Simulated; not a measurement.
## LaSe: the effect of target pressure

Crystal: LaSe.

```xyz
2
Lattice="0.0000 3.0300 3.0300 3.0300 0.0000 3.0300 3.0300 3.0300 0.0000" Properties=species:S:1:pos:R:3 pbc="T T T"
La    0.0000    0.0000    0.0000
Se    3.0300    3.0300    3.0300
```

Alike in all runs:

| Quantity | Value |
| --- | --- |
| Program | unnamed code |
| Task | relaxation of cell and atoms |
| Functional | PBE |
| Potentials or basis | all-electron LAPW, scalar-relativistic |
| Basis error allowed | 0.001 eV/atom |
| k mesh | 8 × 8 × 8 |
| Occupations | fermi-dirac, width 0.05 eV |
| Spin | no spin polarisation |

Each run relaxes the cell or the atoms first.

```csv
target pressure,target pressure,relaxed volume (Å³/atom)
0 GPa,-,28.48
2 GPa,2 GPa,27.72
5 GPa,5 GPa,26.74
10 GPa,10 GPa,?
20 GPa,20 GPa,23.56
30 GPa,30 GPa,22.20
```

Q: What does the run with target pressure 10 GPa give?

A: Relaxed volume 25.45 Å³/atom.

Worked out: In Murnaghan's law V^(-B') rises as a straight line in P. The other rows fit best with B' = 4.0, V0 = 28.48 Å³/atom and B0 = 70 GPa, which gives 25.45 Å³/atom at 10 GPa, against the run's 25.45.

Caveats: the volume moved by over 15 % (some runs).

Time and hardware: 6 timed runs behind this (PBE cell relaxation; inputs of 2 atoms) took 9.1 to 14 s of wall time each (median 12 s), on 2 threads of Arm Neoverse V2. Launch command: `dft run input.yaml --threads 2 --pin off --max-ram 6144MiB --backend cpu --events-out ev --progress --plain --runs-dir out`. The hosts were shared, so the times are rough. The program was a development build.
